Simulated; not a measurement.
The system is In2Au.

```
CELL_PARAMETERS angstrom
0.00000 3.25100 3.25100
3.25100 0.00000 3.25100
3.25100 3.25100 0.00000
ATOMIC_POSITIONS crystal
Au 0.00000 0.00000 0.00000
In 0.75000 0.75000 0.75000
In 0.25000 0.25000 0.25000
```

Below is the output of the program for this cell. Logs are shortened: lines on timing, memory, paths and dates and some standing lists are left out, and cuts for length are marked.

```text
Warning: RAYON_NUM_THREADS=2 ignored (pool sized by the plan → 2); use --threads N
Engine: dft, aarch64-unknown-linux-gnu
Pseudopotentials: kind: paw
Pseudopotential: Au, paw, valence charge 19, recommended cutoff 420 eV (normal), Au.paw
Pseudopotential: In, paw, valence charge 13, recommended cutoff 420 eV (normal), In.paw
Functional definition: PBE
  parameter kappa = 0.804
  parameter beta = 0.06672455060314922
  exchange = pbe_x(kappa = kappa, mu = beta*pi^2/3)
  correlation = pbe_c(beta = beta)
Crystal: 3 atoms, lattice volume = 68.720 Å³
Basis set: ecut = 420 eV, 1363 PW (Γ), exchange–correlation on 64×64×64 points (8 copies of the dense FFT grid, shifted against one another)
Bands: 27, of which v1, the nominal top of the filled ones, is band 23 counted from 1 (22 counted from 0)
Symmetry: 48 space group operations
Space group: Fm-3m (ITA 225), of the structure as read, at distance tolerance 4.1e-5 Å
k-points: 20 of 343
Non-local potential: Au, projectors of the file, l = 0: 3, l = 1: 2, l = 2: 2, l = 3: 1
Non-local potential: In, projectors of the file, l = 0: 2, l = 1: 2, l = 2: 2, l = 3: 2
PAW form: soft (Blöchl's): semilocal exchange-correlation on the pseudo side does not see the compensation charge
PAW one-centre angular grid: Au, 590 points (default); XC on 64 Gauss nodes
PAW one-centre angular grid: In, 590 points (default); XC on 64 Gauss nodes
Initial density: superposition of atomic densities (neutral atoms: chi_scale 0, normalization atom), corrected by the library's trained network
Initial wavefunctions: pseudopotential atomic-orbital guess
Functional: x = pbe(κ = 0.804, μ = 0.2195149727645171), c = pbe(β = 0.06672455060314922)
SCF iter   1: F=—  HF=-24345.635083 eV  |F-HF|=—  |Δ(HF+E_count)|=         —  Δρ=1.22e-3  dr2=1.06e-3  ethr=1.77e-3  ⟨swp⟩=6.2  Hψ=2236  notcnv=0
preconditioner: auto → LDOS  [insulator: Δε(μ)=0.042 eV  Ē_g=13.941 eV  σ=0.025 eV  W_gap=0.68  n_scr=14 (ndim 8)  ℏωp=27.2 eV  f_vac=0.044  D(μ)=3.56/eV (n_scr^D=26)  ε∞_Penn≈4.8  β→1.0]
SCF iter   2: F=—  HF=-24345.636188 eV  |F-HF|=—  |Δ(HF+E_count)|=   1.10e-3  Δρ=6.72e-4  dr2=3.08e-4  ethr=2.36e-6  ⟨swp⟩=2.2  Hψ=1208  notcnv=0  defer=5
SCF iter   3: F=—  HF=-24345.636211 eV  |F-HF|=—  |Δ(HF+E_count)|=   2.27e-5  Δρ=3.74e-4  dr2=8.64e-5  ethr=6.84e-7  ⟨swp⟩=2.0  Hψ=930  notcnv=0  defer=5
SCF iter   4: F=—  HF=-24345.636179 eV  |F-HF|=—  |Δ(HF+E_count)|=   3.19e-5  Δρ=5.68e-5  dr2=2.90e-6  ethr=1.92e-7  ⟨swp⟩=2.0  Hψ=886  notcnv=0  defer=5
SCF iter   5: F=—  HF=-24345.636180 eV  |F-HF|=—  |Δ(HF+E_count)|=   1.56e-6  Δρ=1.69e-5  dr2=1.66e-7  ethr=6.44e-9  ⟨swp⟩=2.0  Hψ=690  notcnv=0  defer=5
SCF iter   6: F=—  HF=-24345.636180 eV  |F-HF|=—  |Δ(HF+E_count)|=   5.96e-8  Δρ=1.04e-5  dr2=1.07e-7  ethr=2.22e-10  ⟨swp⟩=10.0  Hψ=3908  notcnv=0
SCF iter   7: F=-24345.636180 eV  HF=-24345.636180 eV  |F-HF|=4.07e-10  |Δ(HF+E_count)|=   1.90e-8  Δρ=2.20e-6  dr2=4.21e-9  ethr=2.22e-10  ⟨swp⟩=8.6  Hψ=3331  notcnv=0
SCF 1 converged in 7 iterations: F = -24345.636180 eV  dr2 = 4.21e-9
  greatest PAW one-centre occupation: 1.000 electrons in one spin orbital (limit 2), on the Au atom at site 0 (counted from 0), in its partial waves of l = 0
SCF converged after 7 iterations
Free energy (F): -24345.636180 eV
Harris-Foulkes:  -24345.636180 eV  (|F-HF|=4.07e-10)
Internal energy: -24345.635044 eV  (E = F + TS)
E sigma→0 (E₀):  -24345.635612 eV
Entropy (-TS):   -0.001137 eV (-0.379 meV/atom)
Fermi energy:    13.052006 eV
--- Per-component energies (eV) ---
  E_band       = -349.159846
  E_kinetic    = 1091.959533
  E_local      = -4662.760709  (includes V_loc(G=0)·N_el)
  E_nonlocal   = 805.030452
  E_hartree    = 1929.505563
  E_xc         = -660.804943
  E_vxc        = -476.808800  (∫ρ·V_xc dr)
  E_paw        = -18014.585220  (= ΣΔE_a)
  E_vpaw       = -965.593274  (= ΣTr[D̂ρ^β])
  E_aug_tail   = 0.001469  (compensation charges beyond the density's cutoff)
  E_ewald      = -4833.981188
  E_smearing   = -0.001137  (= −TS)
  E_closure    = 0.000000  (closes the sum)
  Σ components = -24345.636180   (vs F -24345.636180, Δ=0.00e0)
--- Forces (eV/Å), atoms counted from 1 ---
  atom   1  Au    -0.00000000    -0.00000000     0.00000000
  atom   2  In     0.00000000    -0.00000000     0.00000000
  atom   3  In    -0.00000000    -0.00000000     0.00000000
  max |Σ_I F_I| component: 5.55e-17 eV/Å
--- Stress (GPa, compression-positive) ---
        5.665165      -0.000000       0.000000
       -0.000000       5.665165       0.000000
       -0.000000       0.000000       5.665165
  P = ⅓ Tr σ = 5.6652 GPa (56.652 kbar)
--- Band table (eV; the first three rows and the last of 20) ---
  k-point 0: bands = ["-93.4567", "-44.8774", "-44.8774", "-44.8774", "-1.9467", "-1.9467", "-1.7931", "-1.7931", "-1.7931", "-1.5160", "-1.5160", "-1.5160", "-1.3150", "-1.3150", "2.9726", "7.3315", "7.3315", "7.3315", "8.1903", "8.1903", "13.3261", "16.0975", "16.0975", "16.0975", "16.7507", "16.7507", "16.7507"]
  k-point 1: bands = ["-93.4567", "-44.8774", "-44.8774", "-44.8774", "-1.9164", "-1.9164", "-1.7928", "-1.7787", "-1.7787", "-1.5284", "-1.5284", "-1.5217", "-1.3485", "-1.3485", "3.2172", "7.1730", "7.3971", "7.3971", "8.1656", "8.1656", "12.6742", "14.4610", "15.2941", "15.2941", "16.9049", "17.2396", "17.2396"]
  k-point 2: bands = ["-93.4567", "-44.8775", "-44.8774", "-44.8774", "-1.8315", "-1.8315", "-1.7754", "-1.7386", "-1.7386", "-1.5644", "-1.5644", "-1.5535", "-1.4398", "-1.4398", "3.9145", "6.8506", "7.5271", "7.5271", "8.1401", "8.1401", "10.4234", "14.4326", "14.4326", "14.4630", "16.4825", "16.9822", "16.9822"]
  k-point 19: bands = ["-93.4567", "-44.8775", "-44.8775", "-44.8774", "-1.8000", "-1.7960", "-1.7864", "-1.7159", "-1.6438", "-1.6341", "-1.6010", "-1.5436", "-1.5089", "-1.4675", "6.2898", "6.5639", "7.4762", "7.7602", "7.9859", "8.3032", "8.9452", "9.3586", "11.2664", "15.5348", "17.5093", "18.1048", "19.3741"]
```

**Question.** Write the input and the command behind it.

**Answer.** Single point with PBE, no spin polarisation. The files as run (others can give the same):

input.yaml
```yaml
crystal:
  lattice:
    - [0.0, 3.251, 3.251]
    - [3.251, 0.0, 3.251]
    - [3.251, 3.251, 0.0]
  atoms:
    - { symbol: Au, position: [0.0, 0.0, 0.0] }
    - { symbol: In, position: [0.75, 0.75, 0.75] }
    - { symbol: In, position: [0.25, 0.25, 0.25] }
hamiltonian:
  xc: pbe
  pseudopotentials: { kind: paw }
kpoints:
  mp_grid: { grid: [7, 7, 7] }
scf:
  occupations: { method: gaussian, width: 0.025 }
output:
  forces: true
  stress: true
  eigenvalues: true
  write_density: true
  write_potential: true
  elf: true
  volumetric_format: npy
```

Potentials or basis: built-in PAW.
Run with:
```console
$ dft run input.yaml --threads 2 --pin off --max-ram 5632MiB --backend cpu --events-out ev --progress --plain --runs-dir out
```

Timing: a run of the PBE single point behind this (3 atoms in its input) took 2.1 s of wall time on 2 threads of Arm Neoverse V1, with a peak memory of 0.35 GiB. The host was shared, and the program was a development build.
